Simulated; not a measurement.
**AgPt: strain energy, fitted**

AgPt, P-6m2, a = 2.804 Å, c = 4.837 Å. The structure is a Materials Project entry; whether it is the stable form wasn't checked. The program: PBE, PAW, 420 eV, Γ-centred 18×18×10 mesh on 2 atoms, Gaussian smearing 0.10 eV; no spin polarisation. Series: biaxial strain in the a-b plane, c and atoms relaxed; x is the strain in per cent. y is the free energy over the unstrained cell, V0 = 16.475 Å³/atom.

| x (%) | y (meV/atom) |
| --- | --- |
| -4.5 | ? |
| -3.0 | 35.91 |
| -1.5 | 8.28 |
| 0.0 | 0.00 |
| 1.5 | 6.82 |
| 3.0 | 25.37 |
| 4.5 | 53.44 |

Problem. Fit y = c2 x² + c3 x³ to the other rows, turn c2 into a modulus, and predict the missing energy.

Solution. Least squares on the rows shown. y = 3.4326 x² − 0.17926 x³. In eV per unit strain² c2 is 34.33; M is the biaxial modulus (E = M V0 ε²): 34.33 × 160.2 / (16.475) = 334 GPa. At x = -4.5 the fit asked for gives 85.85 meV/atom. The run gave 86.45 meV/atom, so the fit is 0.60 meV/atom too low, within twice the rms miss on the fitted rows (0.36 meV/atom).

Spin–orbit coupling is left out, which can shift energies with elements as heavy as these.

Wall times with 2 atoms in the input, where recorded: PBE single point, 14 s; PBE cell relaxation (6 runs), 57 to 80 s each. They ran on one thread (processor not recorded). This isn't a like-for-like benchmark. The program was a development build.
